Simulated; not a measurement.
Computed with an electronic-structure code, DFT r2SCAN, scalar-relativistic, plane waves, PAW.

Structure of LiTaO₃:

```
CELL_PARAMETERS angstrom
2.56832 1.48282 4.60080
-2.56832 1.48282 4.60080
0.00000 -2.96564 4.60080
ATOMIC_POSITIONS crystal
Li 0.28336 0.28336 0.28336
Li 0.78336 0.78336 0.78336
Ta 0.00029 0.00029 0.00029
Ta 0.50029 0.50029 0.50029
O 0.11636 0.36562 0.72548
O 0.72548 0.11636 0.36562
O 0.36562 0.72548 0.11636
O 0.22548 0.86562 0.61636
O 0.86562 0.61636 0.22548
O 0.61636 0.22548 0.86562
```

Cutoff 500 eV; k points 6×6×6 on the computed 10-atom cell (Γ-centred); Gaussian smearing, width 0.02 eV; no spin polarisation.

Levels along Γ–T–H2 | H0–L–Γ–S0 | S2–F–Γ, in eV from a zero inside the gap, sorted by energy at each point. Points in fractions of the primitive reciprocal vectors: Γ (0.000 0.000 0.000), T (-0.500 -0.500 -0.500), H2 (-0.500 -0.236 -0.764), H0 (-0.236 0.236 -0.500), L (0.000 0.000 -0.500), S0 (0.000 0.368 -0.368), S2 (-0.368 0.000 -0.632), F (-0.500 0.000 -0.500).
| point | k (1/Å, with 2π) | band 31 | band 32 | band 33 | band 34 | band 35 | band 36 | band 37 |
| --- | --- | --- | --- | --- | --- | --- | --- | --- |
| Γ | 0.000 | -2.69 | -2.55 | -2.20 | -2.20 | 2.18 | 2.18 | 2.52 |
| - | 0.098 | -2.69 | -2.61 | -2.19 | -2.19 | 2.24 | 2.24 | 2.55 |
| - | 0.195 | -2.71 | -2.71 | -2.18 | -2.18 | 2.40 | 2.40 | 2.63 |
| - | 0.293 | -2.72 | -2.72 | -2.19 | -2.19 | 2.63 | 2.63 | 2.76 |
| - | 0.390 | -2.70 | -2.70 | -2.23 | -2.23 | 2.92 | 2.92 | 2.92 |
| - | 0.488 | -2.65 | -2.65 | -2.29 | -2.29 | 3.12 | 3.23 | 3.23 |
| - | 0.585 | -2.57 | -2.57 | -2.38 | -2.38 | 3.33 | 3.54 | 3.54 |
| T | 0.683 | -2.48 | -2.48 | -2.48 | -2.48 | 3.55 | 3.55 | 3.82 |
| - | 0.775 | -2.54 | -2.54 | -2.45 | -2.45 | 3.48 | 3.48 | 3.79 |
| - | 0.867 | -2.62 | -2.62 | -2.45 | -2.45 | 3.34 | 3.34 | 3.76 |
| - | 0.960 | -2.72 | -2.72 | -2.46 | -2.46 | 3.19 | 3.19 | 3.72 |
| - | 1.052 | -2.81 | -2.81 | -2.48 | -2.48 | 3.04 | 3.04 | 3.67 |
| - | 1.144 | -2.88 | -2.88 | -2.49 | -2.49 | 2.91 | 2.91 | 3.62 |
| - | 1.237 | -2.89 | -2.89 | -2.50 | -2.50 | 2.79 | 2.79 | 3.58 |
| H2 | 1.329 | -2.87 | -2.87 | -2.49 | -2.49 | 2.70 | 2.70 | 3.56 |
| H0 | 1.329 | -2.87 | -2.87 | -2.49 | -2.49 | 2.70 | 2.70 | 3.56 |
| - | 1.411 | -2.85 | -2.85 | -2.46 | -2.46 | 2.66 | 2.66 | 3.57 |
| - | 1.494 | -2.78 | -2.78 | -2.43 | -2.43 | 2.65 | 2.65 | 3.59 |
| - | 1.576 | -2.69 | -2.69 | -2.40 | -2.40 | 2.67 | 2.67 | 3.62 |
| - | 1.659 | -2.61 | -2.61 | -2.39 | -2.39 | 2.73 | 2.73 | 3.64 |
| - | 1.741 | -2.56 | -2.56 | -2.38 | -2.38 | 2.81 | 2.81 | 3.65 |
| - | 1.824 | -2.54 | -2.54 | -2.40 | -2.40 | 2.90 | 2.90 | 3.64 |
| L | 1.906 | -2.53 | -2.53 | -2.43 | -2.43 | 2.93 | 2.93 | 3.63 |
| - | 2.012 | -2.59 | -2.51 | -2.43 | -2.36 | 2.79 | 2.95 | 3.48 |
| - | 2.118 | -2.62 | -2.52 | -2.40 | -2.30 | 2.62 | 2.79 | 3.25 |
| - | 2.224 | -2.62 | -2.54 | -2.39 | -2.27 | 2.49 | 2.58 | 3.00 |
| - | 2.330 | -2.58 | -2.53 | -2.37 | -2.26 | 2.38 | 2.40 | 2.78 |
| - | 2.436 | -2.58 | -2.49 | -2.31 | -2.26 | 2.27 | 2.29 | 2.62 |
| - | 2.542 | -2.64 | -2.52 | -2.23 | -2.23 | 2.20 | 2.21 | 2.54 |
| Γ | 2.648 | -2.69 | -2.55 | -2.20 | -2.20 | 2.18 | 2.18 | 2.52 |
| - | 2.777 | -2.66 | -2.50 | -2.25 | -2.24 | 2.20 | 2.23 | 2.54 |
| - | 2.905 | -2.66 | -2.50 | -2.35 | -2.26 | 2.27 | 2.39 | 2.64 |
| - | 3.034 | -2.68 | -2.54 | -2.45 | -2.22 | 2.40 | 2.63 | 2.80 |
| - | 3.162 | -2.64 | -2.55 | -2.47 | -2.23 | 2.57 | 2.89 | 2.98 |
| - | 3.291 | -2.73 | -2.55 | -2.42 | -2.31 | 2.68 | 2.88 | 3.21 |
| - | 3.420 | -2.88 | -2.60 | -2.48 | -2.35 | 2.55 | 2.86 | 3.42 |
| S0 | 3.548 | -3.01 | -2.69 | -2.62 | -2.33 | 2.35 | 2.87 | 3.54 |
| S2 | 3.548 | -3.01 | -2.69 | -2.62 | -2.33 | 2.35 | 2.87 | 3.54 |
| - | 3.594 | -2.98 | -2.76 | -2.61 | -2.34 | 2.30 | 2.87 | 3.56 |
| - | 3.640 | -2.98 | -2.81 | -2.60 | -2.35 | 2.26 | 2.87 | 3.54 |
| - | 3.687 | -3.01 | -2.82 | -2.60 | -2.37 | 2.24 | 2.86 | 3.51 |
| - | 3.733 | -3.05 | -2.81 | -2.60 | -2.39 | 2.23 | 2.85 | 3.48 |
| - | 3.779 | -3.06 | -2.79 | -2.61 | -2.41 | 2.23 | 2.85 | 3.46 |
| - | 3.825 | -3.07 | -2.77 | -2.62 | -2.43 | 2.23 | 2.85 | 3.45 |
| F | 3.871 | -3.07 | -2.76 | -2.62 | -2.44 | 2.23 | 2.85 | 3.44 |
| - | 3.991 | -3.03 | -2.75 | -2.61 | -2.43 | 2.24 | 2.86 | 3.47 |
| - | 4.111 | -2.83 | -2.69 | -2.57 | -2.39 | 2.25 | 2.90 | 3.43 |
| - | 4.231 | -2.76 | -2.61 | -2.46 | -2.32 | 2.26 | 2.93 | 3.20 |
| - | 4.351 | -2.73 | -2.57 | -2.33 | -2.27 | 2.25 | 2.77 | 2.90 |
| - | 4.471 | -2.70 | -2.54 | -2.28 | -2.25 | 2.22 | 2.50 | 2.66 |
| - | 4.591 | -2.68 | -2.53 | -2.24 | -2.21 | 2.19 | 2.27 | 2.55 |
| Γ | 4.712 | -2.69 | -2.55 | -2.20 | -2.20 | 2.18 | 2.18 | 2.52 |

Spin-orbit coupling is left out, which matters for the bands of heavy elements.

Cost: 1 run of about 4.3 core-minutes, on Intel Xeon Platinum 8223CL (Skylake/Cascade Lake) (shared hosts).